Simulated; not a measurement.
## MgAl2Cu, a database entry at a rescaled volume

```xyz
8
Lattice="4.0256 0.0000 0.0000 2.0128 -4.6483 0.0000 0.0000 0.0000 -7.1483" Properties=species:S:1:pos:R:3 pbc="T T T"
Al    2.0128   -1.3408   -6.7509
Al    4.0256   -3.3075   -3.1767
Al    4.0256   -3.3075   -0.3974
Al    2.0128   -1.3408   -3.9716
Cu    4.0256   -2.0445   -5.3612
Cu    2.0128   -2.6038   -1.7871
Mg    2.0128   -4.0431   -5.3612
Mg    4.0256   -0.6052   -1.7871
```

Level: r2SCAN, no spin polarisation; 500 eV; 9×9×5 Γ-centred mesh; fermi-dirac occupations (width 0.1 eV); the program, fixed geometry.

**Charges.** Bader charges in e: Mg +1.57, Al +0.58, Cu -2.74. In the mean Mg gives up most and Cu takes most.
**Stress.** The pressure is -2.6 GPa (compression positive), so with the atoms held at these fractions the cell would first shrink.
**Electronic structure.** It is a metal, with about 2.3 states/eV a cell as the mean within 0.25 eV of the Fermi level, mostly Al p (57 %).
**Forces.** The largest is on Al4 (and as large on other atoms): 0.14 eV/Å, components (0.00, -0.14, 0.00). It makes 59° with the line to a nearest neighbour, Cu6 at 2.52 Å.
**Formation energy.** -0.19 eV an atom against the elements' usual phases (free molecules for gases, crystals otherwise, with no correction for O₂ or N₂), so it is bound against them; other compounds may still compete. Relaxing would lower it.

Origin: a database entry at a rescaled volume.

Time and hardware: the run behind this (8 atoms in its input) took 1.9 min of wall time on one thread (processor not recorded). The program was a development build.
